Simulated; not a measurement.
# LaTaO4 (Cmc2_1): from the first guess to the electronic structure, part 2 of 2

Task: find the zero-pressure cell of LaTaO4 (Cmc2_1) and describe its electrons.

DFT PBE, scalar-relativistic, plane waves, PAW. The steps go on from the part before.

## 4. A single point with the electronic structure

Contents of input.yaml:

```yaml
crystal:
  lattice:
    - [1.9846912203, -7.4909237886, 0.0]
    - [1.9846912203, 7.4909237886, 0.0]
    - [0.0, 0.0, 5.6688932121]
  atoms:
    - { symbol: La, position: [0.8245263226, 0.1754736774, 0.8297735888] }
    - { symbol: La, position: [0.1754736774, 0.8245263226, 0.3297735888] }
    - { symbol: Ta, position: [0.5845755208, 0.4154244792, 0.7811135752] }
    - { symbol: Ta, position: [0.4154244792, 0.5845755208, 0.2811135752] }
    - { symbol: O, position: [0.6983404506, 0.3016595494, 0.5716547241] }
    - { symbol: O, position: [0.3016595494, 0.6983404506, 0.0716547241] }
    - { symbol: O, position: [0.66346101, 0.33653899, 0.0479373374] }
    - { symbol: O, position: [0.33653899, 0.66346101, 0.5479373374] }
    - { symbol: O, position: [0.0884980435, 0.9115019565, 0.7455413391] }
    - { symbol: O, position: [0.9115019565, 0.0884980435, 0.2455413391] }
    - { symbol: O, position: [0.528336053, 0.471663947, 0.4419794353] }
    - { symbol: O, position: [0.471663947, 0.528336053, 0.9419794353] }
basis:
  ecutwfc: 420
  ecutrho_ratio: 4
kpoints:
  mp_grid: { grid: [6, 6, 4] }
  band_path:
    path:
      - [[0.0, 0.0, 0.0], [-0.5, 0.5, 0.0], [-0.26754911, 0.73245089, 0.0]]
      - [[0.26754911, 0.26754911, 0.0], [0.0, 0.0, 0.0], [0.0, 0.0, 0.5], [0.26754911, 0.26754911, 0.5]]
      - [[-0.26754911, 0.73245089, 0.5], [-0.5, 0.5, 0.5], [-0.5, 0.5, 0.0]]
      - [[0.0, 0.0, 0.0], [0.0, 0.5, 0.0], [0.0, 0.5, 0.5], [0.0, 0.0, 0.5], [-0.5, 0.5, 0.5]]
    npoints: 10
hamiltonian:
  xc: pbe
scf:
  occupations: { method: gaussian, width: 0.05 }
  n_extra_bands: 37
output:
  forces: true
  stress: true
  eigenvalues: true
  populations: true
  hubbard: { sites: [{ species: La, l: f }] }
  dos: { projected: true, de: 0.02, nscf_kmesh: { grid: [9, 9, 6] } }
  bader: false
  write_density: true
  write_potential: true
  elf: true
  volumetric_format: npy
```

On the command line:

```
$ dft run input.yaml --threads 4 --pin off --max-ram 8192MiB --backend cpu --events-out ev --progress --plain --runs-dir out
```

Log:

```text
Warning: RAYON_NUM_THREADS=4 ignored (pool sized by the plan → 4); use --threads N
La: projections on atomic orbitals take those of the free atom [Kr 4d10] 4f0 5s2 5p6 5d1 6s2, of charge +0.00 (hamiltonian.pseudopotentials.projection_atoms); the dataset's partial waves leave at most 1.9e-5 of an orbital's norm unspanned inside its sphere
scf.n_extra_bands = 37 over 48 filled bands (N_el = 96.0): the run solves 85 bands
Engine: dft, aarch64-unknown-linux-gnu
Pseudopotentials: kind: paw
Pseudopotential: La, paw, valence charge 11, recommended cutoff 420 eV (normal), La.paw
Pseudopotential: Ta, paw, valence charge 13, recommended cutoff 420 eV (normal), Ta.paw
Pseudopotential: O, paw, valence charge 6, recommended cutoff 420 eV (normal), O.paw
Functional definition: PBE
  parameter kappa = 0.804
  parameter beta = 0.06672455060314922
  exchange = pbe_x(kappa = kappa, mu = beta*pi^2/3)
  correlation = pbe_c(beta = beta)
Crystal: 12 atoms, lattice volume = 168.561 Å³
Basis set: ecut = 420 eV, 3281 PW (Γ), exchange–correlation on 108×108×80 points (8 copies of the dense FFT grid, shifted against one another)
Bands: 85, of which v1, the nominal top of the filled ones, is band 48 counted from 1 (47 counted from 0)
Symmetry: 4 space group operations
Space group: Cmc21 (ITA 36), of the structure as read, at distance tolerance 5.5e-5 Å
k-points: 39 of 144 (time reversal used)
Non-local potential: La, projectors of the file, l = 0: 3, l = 1: 2, l = 2: 2, l = 3: 3
Non-local potential: Ta, projectors of the file, l = 0: 3, l = 1: 2, l = 2: 2, l = 3: 1
Non-local potential: O, projectors of the file, l = 0: 2, l = 1: 2, l = 2: 1
PAW form: soft (Blöchl's): semilocal exchange-correlation on the pseudo side does not see the compensation charge
PAW one-centre angular grid: La, 590 points (default); XC on 64 Gauss nodes
PAW one-centre angular grid: Ta, 590 points (default); XC on 64 Gauss nodes
PAW one-centre angular grid: O, 110 points (default); XC on 64 Gauss nodes
Initial density: superposition of atomic densities (neutral atoms: chi_scale 0, normalization atom), corrected by the library's trained network
Initial wavefunctions: pseudopotential atomic-orbital guess
Functional: x = pbe(κ = 0.804, μ = 0.2195149727645171), c = pbe(β = 0.06672455060314922)
SCF iter   1: F=—  HF=-36923.150334 eV  |F-HF|=—  |Δ(HF+E_count)|=         —  Δρ=2.41e-3  dr2=7.77e-3  ethr=1.77e-3  ⟨swp⟩=5.4  Hψ=13417  notcnv=0  defer=319
preconditioner: auto → Resta (q_TF=auto, 2.484 Å⁻¹)  ε∞=4.4  [insulator: Δε(μ)=3.455 eV  Ē_g=13.513 eV  σ=0.050 eV  W_gap=1.00  n_scr=44 (ndim 8)  ℏωp=24.9 eV  f_vac=0.048  D(μ)=0.00/eV (n_scr^D=0)  ε∞_Penn≈4.4]
SCF iter   2: F=—  HF=-36923.152434 eV  |F-HF|=—  |Δ(HF+E_count)|=   2.10e-3  Δρ=1.29e-3  dr2=1.56e-3  ethr=8.09e-6  ⟨swp⟩=2.0  Hψ=5621  notcnv=0  defer=447
SCF iter   3: F=—  HF=-36923.153406 eV  |F-HF|=—  |Δ(HF+E_count)|=   9.72e-4  Δρ=6.46e-4  dr2=5.03e-4  ethr=1.63e-6  ⟨swp⟩=2.0  Hψ=3437  notcnv=0  defer=447
SCF iter   4: F=—  HF=-36923.153805 eV  |F-HF|=—  |Δ(HF+E_count)|=   3.99e-4  Δρ=1.10e-4  dr2=1.64e-5  ethr=5.24e-7  ⟨swp⟩=2.0  Hψ=3276  notcnv=0  defer=447
SCF iter   5: F=—  HF=-36923.154002 eV  |F-HF|=—  |Δ(HF+E_count)|=   1.98e-4  Δρ=9.27e-5  dr2=1.23e-5  ethr=1.71e-8  ⟨swp⟩=2.0  Hψ=3770  notcnv=0  defer=447
SCF iter   6: F=—  HF=-36923.154001 eV  |F-HF|=—  |Δ(HF+E_count)|=   1.36e-6  Δρ=1.84e-5  dr2=4.25e-7  ethr=1.28e-8  ⟨swp⟩=2.0  Hψ=3502  notcnv=0  defer=447
SCF iter   7: F=-36923.154002 eV  HF=-36923.154002 eV  |F-HF|=3.10e-9  |Δ(HF+E_count)|=   6.16e-7  Δρ=5.97e-6  dr2=5.83e-8  ethr=1.04e-10  ⟨swp⟩=14.2  Hψ=24235  notcnv=0
SCF 1 converged in 7 iterations: F = -36923.154002 eV  dr2 = 5.83e-8
NSCF: frozen V_eff on 114 k-points
NSCF: frozen V_eff on 100 k-points
SCF converged after 7 iterations
Free energy (F): -36923.154002 eV
Harris-Foulkes:  -36923.154002 eV  (|F-HF|=3.10e-9)
Internal energy: -36923.154002 eV  (E = F + TS)
E sigma→0 (E₀):  -36923.154002 eV
Fermi energy:    10.837601 eV
--- Per-component energies (eV) ---
  E_band       = -443.972985
  E_kinetic    = 2511.273012
  E_local      = -5343.582696  (includes V_loc(G=0)·N_el)
  E_nonlocal   = 604.523416
  E_hartree    = 1940.847988
  E_xc         = -1306.399415
  E_vxc        = -1456.756868  (∫ρ·V_xc dr)
  E_paw        = -28892.422779  (= ΣΔE_a)
  E_vpaw       = -641.148762  (= ΣTr[D̂ρ^β])
  E_aug_tail   = 0.019895  (compensation charges beyond the density's cutoff)
  E_ewald      = -6437.413422
  E_smearing   = -0.000000  (= −TS)
  E_closure    = -0.000000  (closes the sum)
  Σ components = -36923.154002   (vs F -36923.154002, Δ=0.00e0)
--- Forces (eV/Å), atoms counted from 1 ---
  atom   1  La     0.00000000    -0.00143085    -0.00120260
  atom   2  La     0.00000000     0.00143085    -0.00120260
  atom   3  Ta    -0.00000000     0.00527943     0.00101315
  atom   4  Ta    -0.00000000    -0.00527943     0.00101315
  atom   5  O      0.00000000    -0.00144028     0.00076980
  atom   6  O      0.00000000     0.00144028     0.00076980
  atom   7  O      0.00000000    -0.00035925     0.00008031
  atom   8  O      0.00000000     0.00035925     0.00008031
  atom   9  O      0.00000000    -0.00079320    -0.00030586
  atom  10  O      0.00000000     0.00079320    -0.00030586
  atom  11  O      0.00000000     0.00088871    -0.00041453
  atom  12  O      0.00000000    -0.00088871    -0.00041453
  max |Σ_I F_I| component: 1.19e-4 eV/Å
--- Stress (GPa, compression-positive) ---
        0.001482       0.000000       0.000000
        0.000000       0.018068       0.000000
        0.000000       0.000000      -0.004664
  P = ⅓ Tr σ = 0.0050 GPa (0.050 kbar)
--- Band table (eV; the first three rows and the last of 39) ---
  k-point 0: bands = ["-58.0293", "-58.0281", "-24.6406", "-24.6402", "-24.5882", "-24.5810", "-24.5772", "-24.5763", "-20.8916", "-20.8079", "-8.1861", "-8.1356", "-7.8011", "-7.5954", "-7.2338", "-7.0797", "-6.9242", "-6.8982", "-4.5302", "-4.3418", "-4.2845", "-4.2449", "-3.9984", "-3.1917", "4.8159", "5.0060", "5.0604", "5.7047", "6.0498", "6.2268", "6.3175", "6.4612", "6.8393", "6.9385", "6.9433", "7.1513", "7.2054", "7.5934", "7.6869", "7.8226", "8.0980", "8.1216", "8.1618", "8.3673", "8.4321", "8.4971", "8.6814", "8.9444", "12.5755", "12.6876", "13.3903", "13.5477", "13.6360", "13.8390", "13.8576", "13.9615", "14.0266", "14.0375", "14.0549", "14.0676", "14.1322", "14.2374", "14.2389", "14.2430", "14.3788", "14.4055", "14.4648", "14.5633", "14.5860", "15.1544", "15.4708", "15.5808", "15.9329", "16.4261", "16.7884", "16.9937", "17.2357", "17.6974", "17.9815", "18.3241", "18.7086", "19.1081", "19.3613", "19.5857", "20.6249"]
  k-point 1: bands = ["-58.0292", "-58.0283", "-24.6423", "-24.6411", "-24.5853", "-24.5803", "-24.5785", "-24.5770", "-20.8784", "-20.8192", "-8.2503", "-8.2118", "-7.6809", "-7.5784", "-7.2891", "-7.0595", "-6.8945", "-6.8379", "-4.5037", "-4.4211", "-4.3705", "-4.3465", "-3.7390", "-3.2718", "4.8331", "4.8380", "5.3024", "6.0380", "6.0909", "6.0983", "6.3029", "6.6276", "6.7873", "6.8567", "6.8753", "7.2198", "7.4041", "7.4465", "7.4969", "7.8287", "7.8876", "7.8983", "8.1687", "8.3107", "8.4103", "8.4715", "8.7646", "8.8998", "12.6673", "12.7028", "13.5690", "13.5732", "13.5737", "13.7814", "13.8920", "13.9703", "14.0309", "14.0482", "14.0575", "14.0693", "14.1367", "14.1738", "14.2292", "14.2567", "14.3593", "14.4555", "14.4648", "14.5090", "14.8553", "15.1499", "15.3857", "15.8011", "15.9525", "16.3386", "16.8408", "16.9947", "17.3714", "17.6637", "17.8040", "18.3863", "18.8400", "19.0626", "19.2960", "19.5505", "20.4018"]
  k-point 2: bands = ["-58.0287", "-58.0287", "-24.6429", "-24.6429", "-24.5811", "-24.5811", "-24.5786", "-24.5786", "-20.8479", "-20.8479", "-8.2898", "-8.2898", "-7.5508", "-7.5508", "-7.2438", "-7.2438", "-6.7915", "-6.7915", "-4.4543", "-4.4543", "-4.4381", "-4.4381", "-3.4637", "-3.4637", "4.7628", "4.7628", "6.0467", "6.0467", "6.1546", "6.1546", "6.3714", "6.3714", "6.7203", "6.7203", "6.9132", "6.9132", "7.3414", "7.3414", "7.6580", "7.6580", "7.8824", "7.8824", "8.3145", "8.3145", "8.3406", "8.3406", "8.8036", "8.8036", "12.7367", "12.7367", "13.5885", "13.5885", "13.6423", "13.6423", "13.9501", "13.9501", "13.9874", "13.9874", "14.1108", "14.1108", "14.1879", "14.1879", "14.2264", "14.2264", "14.4114", "14.4114", "14.5866", "14.5866", "15.0259", "15.0259", "15.6428", "15.6428", "16.1002", "16.1002", "17.0428", "17.0428", "17.4205", "17.4205", "18.2714", "18.2714", "18.9650", "18.9650", "19.1042", "19.1042", "20.1793"]
  k-point 38: bands = ["-58.0287", "-58.0287", "-24.6440", "-24.6440", "-24.5801", "-24.5801", "-24.5786", "-24.5786", "-20.8475", "-20.8475", "-8.3624", "-8.3624", "-7.5647", "-7.5647", "-7.0172", "-7.0172", "-6.8966", "-6.8966", "-4.4788", "-4.4788", "-4.4379", "-4.4379", "-3.4866", "-3.4866", "4.8592", "4.8592", "5.8810", "5.8810", "6.1336", "6.1336", "6.4723", "6.4723", "6.7255", "6.7255", "7.0115", "7.0115", "7.1938", "7.1938", "7.8090", "7.8090", "7.8777", "7.8777", "8.2195", "8.2195", "8.4720", "8.4720", "8.6364", "8.6364", "12.5883", "12.5883", "13.7266", "13.7266", "13.7311", "13.7311", "13.9716", "13.9716", "13.9753", "13.9753", "14.0446", "14.0446", "14.1435", "14.1435", "14.2233", "14.2233", "14.3898", "14.3898", "14.5912", "14.5912", "15.2120", "15.2120", "15.6790", "15.6790", "16.1334", "16.1334", "16.9528", "16.9528", "17.3150", "17.3150", "18.1337", "18.1337", "19.0818", "19.0818", "19.2658", "19.2658", "19.8905"]
--- Löwdin populations: 12 sites ---
  site symbol       q [e]
     0     La      9.9578
     1     La      9.9578
     2     Ta     11.2968
     3     Ta     11.2968
     4      O      6.5870
     5      O      6.5870
     6      O      6.6113
     7      O      6.6113
     8      O      6.6828
     9      O      6.6828
    10      O      6.6935
    11      O      6.6935
  spilling = 0.003558 (of n_electrons = 96.000000)
--- Occupation matrices: 2 shells (Löwdin-built; ε = 2.00e-2, provisional) ---
  La0 f_4F: site group Cs (m)
  La0 f_4F -      Tr n = 0.1455  λ = 0.009 0.012 0.014 0.016 0.019 0.025 0.050  [6× xz2 0.17 A'(0.50) | z(x2-y2) 0.86 A'(1.00)]
  La1 f_4F: site group Cs (m)
  La1 f_4F -      Tr n = 0.1455  λ = 0.009 0.012 0.014 0.016 0.019 0.025 0.050  [6× xz2 0.17 A'(0.50) | z(x2-y2) 0.86 A'(1.00)]
  Tr n, λ and their labels are of the run-group-symmetrised matrices; stabiliser: 8 of 8 elements of G0×{1,Θ} (closed), max defect 2.3e-17 at τ = 4.2e-3
```

Run time: 83 s. Hardware: 4 threads of Arm Neoverse V2, shared host; peak memory 1.4 GiB.

In short: volume 14.047 Å³/atom, pressure 0.00 GPa, gap on the mesh 3.48 eV.

Band energies at the corners of the path (eV from the valence-band top), the three nearest on each side:

| point | filled | empty |
| --- | --- | --- |
| Γ | -0.62 -0.43 -0.17 | 3.46 3.58 4.28 |
| Y | -0.62 -0.48 -0.30 | 3.69 3.70 4.35 |
| C0 | -0.41 -0.27 -0.05 | 4.44 4.46 4.76 |
| Σ0 | -0.41 -0.27 -0.05 | 4.44 4.46 4.76 |
| Z | -0.77 -0.31 -0.31 | 3.62 3.62 4.48 |
| A0 | -0.44 -0.04 -0.04 | 4.68 4.68 4.79 |
| E0 | -0.44 -0.04 -0.04 | 4.68 4.68 4.79 |
| T | -0.64 -0.48 -0.48 | 3.48 3.48 4.61 |
| S | -0.44 -0.23 -0.03 | 4.43 4.48 4.74 |
| R | -0.39 -0.04 -0.04 | 4.68 4.68 4.78 |

Highest filled and lowest empty level along the path:

| distance (1/Å) | highest filled (eV) | lowest empty (eV) |
| --- | --- | --- |
| 0.00 | -0.17 | 3.46 |
| 0.17 | -0.35 | 3.52 |
| 0.34 | -0.31 | 3.65 |
| 0.57 | -0.31 | 3.72 |
| 0.86 | -0.29 | 4.30 |
| 1.16 | -0.05 | 4.44 |
| 1.41 | -0.02 | 4.36 |
| 1.75 | -0.21 | 3.67 |
| 2.06 | -0.17 | 3.47 |
| 2.28 | -0.21 | 3.56 |
| 2.50 | -0.30 | 3.60 |
| 2.81 | -0.32 | 3.94 |
| 3.15 | -0.15 | 4.66 |
| 3.40 | -0.04 | 4.68 |
| 3.70 | -0.29 | 4.44 |
| 3.99 | -0.49 | 3.60 |
| 4.25 | -0.41 | 3.47 |
| 4.47 | -0.41 | 3.59 |
| 4.69 | -0.30 | 3.69 |
| 4.94 | -0.22 | 3.64 |
| 5.27 | -0.07 | 4.33 |
| 5.57 | -0.03 | 4.44 |
| 5.79 | -0.01 | 4.54 |
| 6.01 | -0.03 | 4.66 |
| 6.31 | -0.18 | 4.65 |
| 6.64 | -0.33 | 3.90 |
| 6.93 | -0.31 | 3.62 |
| 7.09 | -0.43 | 3.55 |
| 7.26 | -0.48 | 3.48 |

Counts of states by energy window, in eV from the valence-band top:

| from | to | total | O 2p | La 4f | Ta 5d | La 5d |
| --- | --- | --- | --- | --- | --- | --- |
| -7 | -6 | 0.00 | 0.00 | 0.00 | 0.00 | 0.00 |
| -6 | -5 | 0.57 | 0.39 | 0.00 | 0.13 | 0.01 |
| -5 | -4 | 5.24 | 3.57 | 0.02 | 1.09 | 0.18 |
| -4 | -3 | 8.50 | 5.78 | 0.03 | 1.76 | 0.54 |
| -3 | -2 | 9.33 | 7.08 | 0.09 | 1.11 | 0.59 |
| -2 | -1 | 11.39 | 9.75 | 0.16 | 0.41 | 0.55 |
| -1 | 0 | 12.97 | 11.88 | 0.24 | 0.18 | 0.30 |
| 0 | 1 | 0.00 | 0.00 | 0.00 | 0.00 | 0.00 |
| 1 | 2 | 0.00 | 0.00 | 0.00 | 0.00 | 0.00 |
| 2 | 3 | 0.00 | 0.00 | 0.00 | 0.00 | 0.00 |
| 3 | 4 | 1.48 | 0.18 | 0.11 | 1.10 | 0.06 |
| 4 | 5 | 20.03 | 1.04 | 14.44 | 3.46 | 0.79 |
| 5 | 6 | 18.55 | 1.55 | 12.22 | 3.37 | 0.89 |
| 6 | 7 | 9.53 | 1.04 | 0.49 | 0.77 | 6.26 |

Axes a, b and c in the maps are those of this run's conventional cell (a, b, c = 3.969, 14.982, 5.669 Å).

Density in a lattice plane of the grid's cell (edges 14.98 and 5.67 Å, at 0.000 of the third edge), which holds La and Ta and O.

Ten even steps from ' ' (0.01 e/Å³) to '@' (7.42 e/Å³):
```
      ..::::      ::++::--++                ..  
      ..::::      ==++--                  --@@..
              **--  ..        ..++..        ..  
              ++::    **--    ::##..    ..      
    ..                ++--::++::      ::::..    
  ..@@--                  --++==      ::::..    
    ..        ..++..        ..  --**            
        ..    ..##::    --**    ::++            
```
Columns run along the first of these edges and rows up along the second, over one cell in 24 and 8 even steps from the bottom left corner. Atoms in the plane (fractional): La at (0.18, 0.83), La at (0.82, 0.33), Ta at (0.42, 0.78), Ta at (0.58, 0.28), O at (0.30, 0.57), O at (0.70, 0.07), O at (0.34, 0.05), O at (0.66, 0.55), O at (0.91, 0.75), O at (0.09, 0.25), O at (0.47, 0.44), O at (0.53, 0.94).

ELF in the same plane.

Ten even steps from ' ' (0.01) to '@' (0.86):
```
    --@@::%%++::++==%%==@@%%##  ::==::  ..##@@**
::  --@@**@@--==::%%..%%::++  ..--..    ==@@--@@
..    --**::####@@::==::--  ::@@%%@@..    ##@@##
    ..      %%@@@@::##%%@@==..@@**@@  %%@@==    
  **@@##..  ::==::  ##%%@@==%%==++::++%%::@@--  
::@@--@@==    ..--..  ==::%%..%%::==--@@**@@--  
..##@@##..  ..@@@@@@::  --::==::@@####::**--    
      ==@@%%  @@**@@..==@@%%##::@@@@%%      ..  
```
Columns run along the first of these edges and rows up along the second, over one cell in 24 and 8 even steps from the bottom left corner. Atoms in the plane (fractional): La at (0.18, 0.83), La at (0.82, 0.33), Ta at (0.42, 0.78), Ta at (0.58, 0.28), O at (0.30, 0.57), O at (0.70, 0.07), O at (0.34, 0.05), O at (0.66, 0.55), O at (0.91, 0.75), O at (0.09, 0.25), O at (0.47, 0.44), O at (0.53, 0.94).

Both are smooth fields of the valence electrons: close to the nuclei they are not physical.

Maxima of ELF outside the ion cores: 0.84 beside O, off the lines to its neighbours, 0.6 Å from O; 0.84 in the shell around O, 0.6 Å from O.

## 5. Results

This closing draws on all 2 parts. Changes of volume or cell count from the first structure of part 1.

| quantity | value |
| --- | --- |
| space group | Cmc2_1 (No. 36) |
| conventional cell | a = 3.969 Å, b = 14.982 Å, c = 5.669 Å, α = 90.00°, β = 90.00°, γ = 90.00° |
| volume | 14.047 Å³/atom |
| pressure | 0.00 GPa |
| gap | 3.46 eV on the path, indirect |
| highest ELF outside the cores | 0.84, about 0.6 Å from O |

What this shows: From the first run shown, the volume went from 13.77 to 14.05 Å³/atom (+2.0 %) in one relaxation, where the pressure is zero within 0.01 GPa. The gap on the path is indirect, 3.46 eV, with the valence top between Σ0 and Γ and the conduction bottom at Γ; the top 0.3 eV of the valence band is led by O 2p (95 % of the projected weight), the lowest 0.3 eV of the conduction band by Ta 5d (77 % of the projected weight). It is the Kohn-Sham gap of a semilocal functional; such gaps usually fall short of measured ones. Spin–orbit coupling is left out, though the cell holds Ta; in elements this heavy it can shift levels and gaps by tenths of an eV.
